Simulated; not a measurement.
What DFT gives for LuVO$_{4}$

```xyz
12
Lattice="-3.5499 3.5499 3.1615 3.5499 -3.5499 3.1615 3.5499 3.5499 -3.1615" Properties=species:S:1:pos:R:3 pbc="T T T"
Lu    0.0000    5.3249    0.7904
Lu    3.5499   -1.7750    2.3711
V     0.0000    1.7750    2.3711
V     3.5499    1.7750    0.7904
O     0.0000    3.1048    1.3126
O     2.2201    1.7750   -0.2681
O     0.0000    0.4452    1.3126
O     4.8797    1.7750   -0.2681
O     3.5499    0.4452    1.8488
O    -1.3298    1.7750    3.4296
O     3.5499    3.1048    1.8488
O     1.3298    1.7750    3.4296
```

Method: PBE, no spin polarisation; PAW, plane waves to 420 eV, 6×6×6 Γ-centred mesh, fermi-dirac occupations (width 0.1 eV), atoms fixed.

(1) Is it stable against the elements?

(2) Which orbitals make up the band edges?

(3) Is there a gap, and of what kind?

(4) Where is the largest force?

(5) Give the Bader charges.

Origin: a database entry at a rescaled volume. Caveats: no spin polarisation, so a magnetic state may lie lower.

## Answers

(1) -2.97 eV an atom against the elements' usual phases (free molecules for gases, crystals otherwise, with no correction for O₂ or N₂), so it is bound against them; other compounds may still compete. Relaxing would lower it.

(2) Within 0.7 eV of the edges, the states project mainly on O p (94 %) below the gap and on V d (67 %), O p (18 %) and Lu d (12 %) above it.

(3) The gap is 3.00 eV, direct at the points sampled. A semilocal functional usually gives too small a gap.

(4) The largest is on O5 (and as large on other atoms): 1.02 eV/Å, components (0.00, 0.63, -0.80). It makes 167° with the line to a nearest neighbour, V3 at 1.70 Å, pointing away from it.

(5) Bader charges in e: Lu +2.24, V +2.18, O -1.11. In the mean Lu gives up most and O takes most.

Cost: the run behind this (12 atoms in its input) needed 3.5 min (wall time) on one thread (processor not recorded). The program was a development build.
